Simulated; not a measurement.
Crystal: BaSn5.

```
CELL_PARAMETERS angstrom
5.38735 0.00000 0.00000
-2.69367 4.66558 0.00000
0.00000 0.00000 7.31306
ATOMIC_POSITIONS crystal
Ba 0.00000 0.00000 0.50000
Sn 0.33333 0.66667 0.79599
Sn 0.33333 0.66667 0.20401
Sn 0.66667 0.33333 0.20401
Sn 0.00000 0.00000 0.00000
Sn 0.66667 0.33333 0.79599
```

The cell is a database's computed one.

| Property | Result |
| --- | --- |
| Program | unnamed code |
| Task | single point |
| Functional | PBE |
| Potentials or basis | built-in PAW |
| Cutoff | 420 eV (not typed: the program's choice for these potentials) |
| k mesh | 6 × 6 × 4 |
| Occupations | fermi-dirac, width 0.05 eV |
| Spin | no spin polarisation |

On this cell: pressure 0.7 GPa; largest force 0.016 eV/Å; band gap on the k mesh none (metal or under the smearing width).

The same run follows on a disturbed copy (atoms moved at random, drawn with an rms of 0.05 Å):

```
Ba Sn
1.0
     5.38735    0.00000    0.00000
    -2.69367    4.66558    0.00000
     0.00000    0.00000    7.31306
Ba Sn
1 5
Direct
  0.00344 0.00642 0.49476
  0.32781 0.66738 0.79227
  0.32754 0.66059 0.20914
  0.66775 0.33059 0.20291
  0.00014 0.00556 0.00064
  0.66906 0.33879 0.79521
```

Task: What changes?

Result: The energy (extrapolated to zero smearing) moves by +2.4 meV/atom; pressure 0.6 GPa; largest force 0.232 eV/Å; band gap on the k mesh none (metal or under the smearing width).

Forces on the atoms (eV/Å):
```
Ba  -0.017 -0.061  0.153
Sn   0.109  0.067  0.147
Sn   0.081  0.108 -0.188
Sn  -0.102 -0.003 -0.002
Sn   0.012 -0.043 -0.075
Sn  -0.083 -0.069 -0.035
```

Stress tensor (GPa, compression positive):
```
 1.51  0.17 -0.02
 0.17  1.29  0.02
-0.02  0.02 -1.03
```

Of two timed runs behind this (PBE single point; inputs of 6 atoms), the shorter needed 6 s of wall time and the longer 31 s, on 2 threads of Arm Neoverse V1. Launch command: `dft run input.yaml --threads 2 --pin off --max-ram 5120MiB --backend cpu --events-out ev --progress --plain --runs-dir out`. The hosts were shared, and the program was a development build.
